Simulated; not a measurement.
Geometry optimisation: input, command and trajectory.

```yaml
crystal:
  lattice:
    - [3.2702526708, 0.0, 0.0]
    - [-1.6351263354, 2.8321218897, 0.0]
    - [0.0, 0.0, 17.660889895]
  atoms:
    - { symbol: W, position: [0.0, 0.0, 0.0] }
    - { symbol: Se, position: [0.3333333333, 0.6666666667, 0.0965338728] }
    - { symbol: Se, position: [0.3333333333, 0.6666666667, 0.9034661272] }
basis:
  ecutwfc: 420
kpoints:
  mp_grid: { grid: [12, 12, 2] }
hamiltonian:
  xc: pbesol
scf:
  occupations: { method: gaussian, width: 0.02 }
output:
  forces: true
  stress: true
  eigenvalues: true
  write_density: true
  write_potential: true
  elf: true
  volumetric_format: npy
relax:
  adjacent_minimum: "off"
  f_tol: 0.008
  max_steps: 40
```

```bash
dft run input.yaml --threads 1 --pin off --max-ram 2560MiB --backend cpu --events-out ev --progress --plain --runs-dir out
```

Computed with DFT PBEsol, scalar-relativistic, plane waves, PAW.

Of 4 frames 4 are shown, positions in Å and forces in eV/Å; the SCF threshold varies from step to step. The mark taken_back stands on steps that the optimiser undid.

```xyz
3
Lattice="3.2703 0.0000 0.0000 -1.6351 2.8321 0.0000 0.0000 0.0000 17.6609" Properties=species:S:1:pos:R:3:forces:R:3 pbc="T T T" step=1 free_energy_over_end_meV_per_atom=5.99
W     0.0000    0.0000    0.0000    0.0000    0.0000    0.0000
Se    0.0000    1.8881    1.7049    0.0000    0.0000   -0.5505
Se    0.0000    1.8881   15.9560    0.0000    0.0000    0.5505
3
Lattice="3.2703 0.0000 0.0000 -1.6351 2.8321 0.0000 0.0000 0.0000 17.6609" Properties=species:S:1:pos:R:3:forces:R:3 pbc="T T T" step=2 free_energy_over_end_meV_per_atom=11.26 taken_back
W     0.0000    0.0000    0.0000    0.0000    0.0000    0.0000
Se    0.0000    1.8881    1.6300    0.0000    0.0000    0.8075
Se    0.0000    1.8881   16.0309    0.0000    0.0000   -0.8075
3
Lattice="3.2703 0.0000 0.0000 -1.6351 2.8321 0.0000 0.0000 0.0000 17.6609" Properties=species:S:1:pos:R:3:forces:R:3 pbc="T T T" step=3 free_energy_over_end_meV_per_atom=0.01
W     0.0000    0.0000    0.0000    0.0000    0.0000    0.0000
Se    0.0000    1.8881    1.6715    0.0000    0.0000    0.0219
Se    0.0000    1.8881   15.9894    0.0000    0.0000   -0.0219
3
Lattice="3.2703 0.0000 0.0000 -1.6351 2.8321 0.0000 0.0000 0.0000 17.6609" Properties=species:S:1:pos:R:3:forces:R:3 pbc="T T T" step=4 free_energy_over_end_meV_per_atom=0.00
W     0.0000    0.0000    0.0000    0.0000    0.0000    0.0000
Se    0.0000    1.8881    1.6727    0.0000    0.0000    0.0001
Se    0.0000    1.8881   15.9882    0.0000    0.0000   -0.0001
```

The run took 41 s on 1 thread of Intel(R) Xeon(R) Platinum 8488C (Sapphire Rapids) (shared host), peak memory 0.53 GiB.

Spin–orbit coupling is left out, which can shift energies with elements as heavy as these. The cell holds layers, and where no dispersion correction was added their binding is poorly described.